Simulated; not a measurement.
A plane-wave DFT run (scalar-relativistic PAW potentials unless the input names others): input and command.

```yaml
crystal:
  lattice:
    - [3.0992, 0.0, 0.0]
    - [0.0, 3.0992, 0.0]
    - [0.0, 0.0, 3.0992]
  atoms:
    - { symbol: Mg, position: [0.0, 0.0, 0.0] }
    - { symbol: Rh, position: [0.5, 0.5, 0.5] }
basis:
  ecutwfc: "300 eV"
kpoints:
  mp_grid: { grid: [14, 14, 14] }
hamiltonian:
  xc: pbe
scf:
  occupations: { method: gaussian, width: 0.1 }
output:
  forces: true
  eigenvalues: true
  stress: true
```

```bash
dft run input.yaml --threads 1 --pin off --max-ram 2560MiB --backend cpu --events-out ev --progress --plain --runs-dir out
```

Abridged log:
```
Warning: basis.ecutwfc = 300 eV is below the records' recommended 420 eV, and the density's cutoff is lower with it unless basis.ecutrho_ratio is high enough to keep the records' density cutoff: compare with a run at a higher cutoff
Basis set: ecut = 300 eV, 365 PW (Γ), exchange–correlation on 36×36×36 points (8 copies of the dense FFT grid, shifted against one another)
Bands: 18, of which v1, the nominal top of the filled ones, is band 14 counted from 1 (13 counted from 0)
Symmetry: 48 space group operations
k-points: 120 of 2744
SCF iter   1: F=—  HF=-8327.373071 eV  |F-HF|=—  |Δ(HF+E_count)|=         —  Δρ=7.46e-3  dr2=6.18e-3  ethr=1.77e-3  ⟨swp⟩=4.9  Hψ=8911  notcnv=0
SCF iter   2: F=—  HF=-8327.373340 eV  |F-HF|=—  |Δ(HF+E_count)|=   2.69e-4  Δρ=4.13e-3  dr2=3.63e-3  ethr=2.29e-5  ⟨swp⟩=2.5  Hψ=4206  notcnv=0
SCF iter   3: F=—  HF=-8327.372766 eV  |F-HF|=—  |Δ(HF+E_count)|=   5.74e-4  Δρ=6.61e-4  dr2=1.27e-4  ethr=1.34e-5  ⟨swp⟩=1.4  Hψ=2324  notcnv=0
SCF iter   4: F=—  HF=-8327.372738 eV  |F-HF|=—  |Δ(HF+E_count)|=   2.79e-5  Δρ=1.15e-4  dr2=2.21e-6  ethr=4.71e-7  ⟨swp⟩=2.0  Hψ=3509  notcnv=0
SCF iter   5: F=—  HF=-8327.372939 eV  |F-HF|=—  |Δ(HF+E_count)|=   2.01e-4  Δρ=1.11e-5  dr2=1.06e-8  ethr=3.70e-10  ⟨swp⟩=4.4  Hψ=10591  notcnv=0
SCF iter   6: F=-8327.372939 eV  HF=-8327.372939 eV  |F-HF|=1.16e-10  |Δ(HF+E_count)|=   1.27e-8  Δρ=1.42e-6  dr2=2.89e-10  ethr=3.93e-11  ⟨swp⟩=1.9  Hψ=6583  notcnv=0
SCF 1 converged in 6 iterations: F = -8327.372939 eV  dr2 = 2.89e-10
SCF converged after 6 iterations
Free energy (F): -8327.372939 eV
Harris-Foulkes:  -8327.372939 eV  (|F-HF|=1.16e-10)
Internal energy: -8327.366932 eV  (E = F + TS)
E sigma→0 (E₀):  -8327.369936 eV
Entropy (-TS):   -0.006007 eV (-3.004 meV/atom)
Fermi energy:    13.897918 eV
--- Forces (eV/Å), atoms counted from 1 ---
  atom   1  Mg     0.00000000     0.00000000     0.00000000
  atom   2  Rh     0.00000000     0.00000000     0.00000000
--- Stress (GPa, compression-positive) ---
        2.689854       0.000000       0.000000
        0.000000       2.689854       0.000000
        0.000000       0.000000       2.689854
  P = ⅓ Tr σ = 2.6899 GPa (26.899 kbar)
```

Apart from outputs and empty bands, the input differs from a reference run on usual settings in basis.ecutwfc: 420 → "300 eV". The reference, at the same geometry (not necessarily relaxed), gave pressure 2.68 GPa, largest force 0.000 eV/Å, no gap on the mesh. This run converged in 6 SCF iterations (reference: 6) with an energy at zero smearing 94.81 meV/atom above the reference's, pressure 2.69 GPa, largest force 0.000 eV/Å, no gap on the mesh. Its cutoff is looser than usual, and the result moved.

Run times: of two timed runs behind this (inputs of 2 atoms), the shorter took 2 s of wall time and the longer 3.2 s, on one thread (processor not recorded). For example: PBE single point, 3.2 s. The program was a development build.
